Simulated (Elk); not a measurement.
Bands of BeSe

```
Be Se
1.0
     0.00000    2.58397    2.58397
     2.58397    0.00000    2.58397
     2.58397    2.58397    0.00000
Be Se
1 1
Cartesian
  0.0000 0.0000 0.0000
  3.8760 3.8760 3.8760
```

Atoms are numbered in the order listed.

The conventional cell has a = 5.168 Å, b = 5.168 Å, c = 5.168 Å, α = 90.00°, β = 90.00°, γ = 90.00°. Be (atom 1) is surrounded by 4 Se at 2.24 Å. Around Se (atom 2) lie 4 Be at 2.24 Å.

The cell is the one relaxed in the Materials Project (mp-1541), not relaxed further here; entries there can be hypothetical.

The calculation used DFT, PBE, all-electron APW+lo, Dirac cores, scalar-relativistic bands with second-variational spin-orbit coupling in Elk 11.2.3 with local patches.

Sampling and basis: a Γ-centred 9×9×9 k mesh, Fermi–Dirac smearing of 0.0272 eV, R·Kmax = 8 on the mean sphere radius, lmax = 10, no spin polarisation; no run of a second program bears this one out, and levels, gaps and moments can depend on Elk's basis and start; second-variational spin–orbit splittings of p shells run somewhat low.

Points in fractions of the reciprocal vectors of this cell: Γ (0, 0, 0), X (-0.5, -0.5, 0), U (-0.375, -0.375, 0.25), K (-0.375, 0, 0.375), L (0, 0, 0.5), W (-0.5, -0.25, 0.25). The path joins them by straight lines in the order Γ–X–U–K–Γ–L–W–X; legs that retrace an earlier one aren't tabulated. Energies are in eV from the top of the valence band.

Question: Is there a gap, and where are the band edges?

Answer: 2.52 eV, indirect from Γ to X (-0.5, -0.5, 0).

Question: List the levels between -5 and 5 eV at the symmetry points.

Answer: 
Γ: -0.43 (×2), 0.00 (×4), 4.12 (×2), 4.87 (×2), 4.89 (×4)
X: -2.84 (×2), -2.65 (×2), 2.52 (×2), 4.08 (×2)
U: -4.79, -4.69, -4.14, -4.02, -2.31 (×2), 3.63, 3.64
K: -4.79, -4.69, -4.14, -4.02, -2.31 (×2), 3.63, 3.64
L: -1.32 (×2), -1.08 (×2), 4.15 (×2)
W: -4.57, -4.42, -3.98, -3.79, -3.36, -3.35

Question: What is the character of the state at the top of the valence band on the path?

Answer: Se p 61 %, Be p 4 % inside the spheres, with 33 % between them (or in higher l).

Question: What is the character of the state at the bottom of the conduction band on the path?

Answer: Be p 9 %, Se d 7 %, Se s 6 % inside the spheres, with 76 % between them (or in higher l).

The Elk run behind this (2 atoms in its input) needed 1.8 min of wall time on one thread (processor not recorded).
